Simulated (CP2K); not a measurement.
TiRu:

```
CELL_PARAMETERS angstrom
3.06700 0.00000 0.00000
0.00000 3.06700 0.00000
0.00000 0.00000 3.06700
ATOMIC_POSITIONS crystal
Ru 0.00000 0.00000 0.00000
Ti 0.50000 0.50000 0.50000
```

Base run:

```yaml
Program: CP2K 2026.2
Functional: PBE
Potentials_or_basis: POTENTIAL_UZH Ru GTH-PBE-q16, Ti GTH-PBE-q12; TZVP-MOLOPT-PBE-GTH basis
Density_cutoff: 9184 eV
k_mesh: 9 × 9 × 9
Occupations: fermi-dirac, width 0.05 eV
Spin: no spin polarisation
```

Its results: band gap on the k mesh none (metal or under the smearing width); pressure 4.3 GPa.

Question: After a change of settings the same cell gave: band gap on the k mesh none (metal or under the smearing width); pressure 7.1 GPa. Which change was it?
A. functional from PBE to MS2
B. functional from PBE to HLE16
C. functional from PBE to LDA
D. functional from PBE to revPBE

Answer: D.

revPBE binds less tightly than PBE, so the same cell stands under more pressure.

Caveats: the basis of atomic orbitals isn't converged, which shifts pressures, moduli and gaps; the potentials were made for another functional, which shifts forces and pressure (some runs).

Time and hardware: 7 timed runs behind this (inputs of 2 atoms) took 63 s to 2.8 min of wall time each (median 67 s), on one thread of AMD EPYC 9R45 (Zen 5). For example: revPBE single point, 63 s; LDA band structure, 64 s; HLE16 single point, 70 s; MS2 band structure, 2.8 min. Each time covers all that its run computed. The hosts were shared with other jobs.
